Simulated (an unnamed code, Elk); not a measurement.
# Sc L2,3-edge absorption of MgSc

```xyz
2
Lattice="3.5965 0.0000 0.0000 0.0000 3.5965 0.0000 0.0000 0.0000 3.5965" Properties=species:S:1:pos:R:3 pbc="T T T"
Mg    0.0000    0.0000    0.0000
Sc    1.7982    1.7982    1.7982
```

Atom numbers follow the list: Mg1, Sc2.

The cell is the one relaxed in the Materials Project (mp-1174), not relaxed further here; entries there can be hypothetical.

Spin polarisation is left out, and whether a magnetic state lies lower isn't shown here.

Computed with DFT, PBE, all-electron APW+lo, Dirac cores, scalar-relativistic bands with second-variational spin-orbit coupling in Elk 11.2.3 with local patches.

Settings: a Γ-centred 8×8×8 k mesh, Fermi–Dirac smearing of 0.272 eV, R·Kmax = 8 on the mean sphere radius, lmax = 10, no spin polarisation; Elk's stock basis has no local orbital for empty d or f shells, so empty levels can lie too high; the unnamed code's LAPW agrees with Elk's plain run of this crystal in finding no gap (where the two part, Elk's levels and gaps are left out); second-variational spin–orbit splittings of p shells run somewhat low.

The Sc 2p shell is put among the bands by a local orbital, and Im ε is summed over dipole transitions between independent particles: no core hole and no many-body shifts, Lorentzian width 0.27 eV, then smoothed by a Gaussian of σ = 0.45 eV. The mean is that of the xx, yy and zz components. Energies count from the threshold (the core level to the lowest empty state), 381 eV on the Kohn–Sham scale; measured edges lie higher. Transitions from the deeper spin–orbit partner start 4.6 eV higher, and overlap the range shown. Heights depend on the basis, and the smearing of the occupations adds weight just under the threshold. Peak positions grow less certain, by 1 to 2 eV, past some 12 eV over an onset, and fine ripples come from the finite k mesh.

Intensity scaled to 100 at the maximum of the mean:

```tsv
E − threshold (eV)	mean
-1.4	5
-0.8	9
-0.3	19
0.2	34
0.7	59
1.3	89
1.8	99
2.3	77
2.9	64
3.4	65
3.9	57
4.5	53
5.0	60
5.5	70
6.1	80
6.6	77
7.1	63
7.6	55
8.2	49
8.7	40
9.2	36
9.8	33
10.3	30
10.8	29
11.4	29
11.9	26
12.4	24
13.0	23
13.5	23
14.0	23
14.5	22
15.1	20
15.6	19
16.1	17
16.7	16
17.2	17
17.7	19
```

(1) List the distinct peaks of the mean spectrum (prominence of 5 units or more within this range), on the full energy grid.

Answers

(1) 1.7 eV (100), 6.2 eV (81).

Wall-clock, with 2 atoms in the input: unnamed code, 5.5 s on one thread (processor not recorded). Time covers all that its run computed. The unnamed code was a development build.
